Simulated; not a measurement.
ZrS (Fm-3m): electronic heat capacity and spin susceptibility from the density of states

The calculation used DFT PBEsol, scalar-relativistic, plane waves, PAW.

Cutoff 420 eV; k points 14×14×14 on the computed 2-atom cell (Γ-centred); Gaussian smearing, width 0.10 eV; no spin polarisation.

Relaxed cell: Fm-3m, a = 5.166 Å, b = 5.166 Å, c = 5.166 Å, α = 90.00°, β = 90.00°, γ = 90.00°, 2 atoms in the primitive cell. Whether it is the stable form of this composition wasn't checked.

The density of states at the Fermi level is 1.213 states/eV in the cell of 2 atoms (1 formula unit; both spins, tetrahedra on a 21×21×21 mesh).

**Question.** What Sommerfeld coefficient and Pauli susceptibility does this give?

**Answer.** Per formula unit N(E_F) = 1.213 states/eV. γ = (π²/3) k_B² N(E_F) N_A = 2.357 mJ/(mol K²) per state/eV, so γ = 2.9 mJ/(mol K²), a mole of formula units. χ_P = μ_B² N(E_F) N_A = 3.23×10⁻⁵ emu/mol per state/eV gives 3.9×10⁻⁵ emu/mol. This is the bare band result: a measured γ of the same phase is as a rule larger by a factor 1 + λ from phonons and spin fluctuations, the spin part of χ is larger by the Stoner factor, and a measured χ also holds orbital and core terms. N(E_F) at one energy is sensitive to the mesh where the density of states has sharp peaks.

Cost: a run of the PBEsol single point behind this (2 atoms in its input) took 29 s on one thread of Intel Xeon Platinum 8259CL (Skylake/Cascade Lake), with a peak memory of 0.41 GiB. Command: `dft run input.yaml --threads 1 --pin off --max-ram 2560MiB --backend cpu --events-out ev --progress --plain --runs-dir out`. The host was shared, so the time is rough. The program was a development build.
